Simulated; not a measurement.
Fe: symmetry broken, then relaxed

These are results of DFT PBE, scalar-relativistic, plane waves, PAW, not measurements. The runs took a 420 eV cutoff, a Γ-centred 18×18×10 mesh and Gaussian smearing (0.15 eV). No spin polarisation. A magnetic state may lie lower. Energies are free energies at this smearing, counted from the undisturbed cell; pressure is positive in compression.

Reference structure (relaxed at this level; this form isn't the usual structure):

```xyz
2
Lattice="2.4604 0.0000 0.0000 -1.2302 2.1308 0.0000 0.0000 0.0000 3.8907" Properties=species:S:1:pos:R:3 pbc="T T T"
Fe    0.0000    1.4205    0.9727
Fe    1.2302    0.7103    2.9180
```

The atoms are displaced (Å, in the unstrained cell):

| atom | ux | uy | uz |
| --- | --- | --- | --- |
| Fe1 | 0.007 | -0.001 | 0.002 |
| Fe2 | -0.007 | 0.001 | -0.002 |

The cell is strained by (-0.0245, -0.0208, 0.0454, -0.0026, 0.0449, -0.0646) (xx, yy, zz, yz, xz, xy; engineering shear). The atoms are then relaxed in that fixed cell.

Task: How much of the energy do the atoms recover?

Result: The disturbance cost 81.6 meV/atom, and 80.9 meV/atom remain in the strained cell. The final space group reads P-1 (tolerance 0.05 Å).

Final structure:

```
CELL_PARAMETERS angstrom
2.40002 -0.07946 0.05521
-1.26882 2.12610 -0.03042
0.08730 -0.00513 4.06726
ATOMIC_POSITIONS crystal
Fe 0.34110 0.66907 0.24950
Fe 0.65890 0.33093 0.75050
```

The relaxation, step by step (energy from the first step):

```tsv
step	ΔE (meV/atom)	largest force component (eV/Å)	pressure (GPa)
1	0.0	0.095	n/a
2	-0.5	0.049	n/a
3	-0.7	0.015	n/a
4	-0.7	0.004	n/a
```

Cost: 3 runs of about 7.1 core-minutes in all, on Intel Xeon Processor @ 2.50GHz (Skylake/Cascade Lake) (shared hosts).